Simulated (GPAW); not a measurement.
Runs of GPAW 26.7.0 on CrClO. Symmetry: Pmmn, No. 59, orthorhombic system. Conventional cell: a = 3.190 Å, b = 3.867 Å, c = 7.952 Å, α = 90.00°, β = 90.00°, γ = 90.00°. Around Cr (site symmetry mm2) lie 4 O at 1.98 to 2.03 Å. Cl (site symmetry mm2) is surrounded by 2 Cr at 2.32 Å. O (site symmetry mm2) has 4 Cr at 1.98 to 2.03 Å as nearest neighbours. The cell is a database's computed one.

```csv
task,level,potentials or basis,smearing,maxiter,convergence,response ecut,response k mesh,response bands,gap on the mesh (eV),pressure (GPa),moment (μB),largest force (eV/Å)
single point,PBEsol,"PAW data sets generated in the run's folder for this functional, pw",fermi-dirac 0.05 eV,120,default,-,-,-,0.55,-3.1,6.00,0.16
dielectric tensor,PBEsol,"PAW data sets generated in the run's folder for this functional, pw",fermi-dirac 0.001 eV,150,-,80 eV,8 × 6 × 3,67,0.55,-,6.00,-
single point,LDA,"the program's PAW data sets (release 1.2.1) made for this functional, pw",fermi-dirac 0.05 eV,120,default,-,-,-,0.40,(a),6.00,0.44
dielectric tensor,LDA,"the program's PAW data sets (release 1.2.1) made for this functional, pw",fermi-dirac 0.001 eV,150,-,80 eV,8 × 6 × 3,67,0.40,-,6.00,-
```

Alike in all rows: spin collinear, ferromagnetic start; cell as given; k mesh 6 × 5 × 3; cutoff (eV) 600.

Q: Fill in the values left out.

A: (a) -8.3.

Caveats: an odd mesh through Γ misses points on the zone boundary, where band edges often lie; only a ferromagnetic start was run, and an antiferromagnetic order may lie lower in energy; the cutoff is short for stress and forces, so pressures can be off by a GPa or more (some runs); this functional lacks dispersion, which binds the layers, so the pressure and a relaxed spacing across them are unreliable (some runs); the dielectric constant isn't converged in the k mesh (some runs); the long-wavelength limit can be off by several per cent where d states take part (some runs); the gap is small at this level, which inflates the dielectric constant (some runs).

Not every run made on this cell is shown here.

Time and hardware: 4 timed runs behind this (inputs of 6 atoms) took 55 s to 22 min of wall time each, on one thread of AMD EPYC 9R45 (Zen 5) or Arm Neoverse V1. Of these: LDA single point, 55 s; PBEsol single point, 2.6 min. Each time covers all that its run computed. The hosts were shared, so the times are rough.
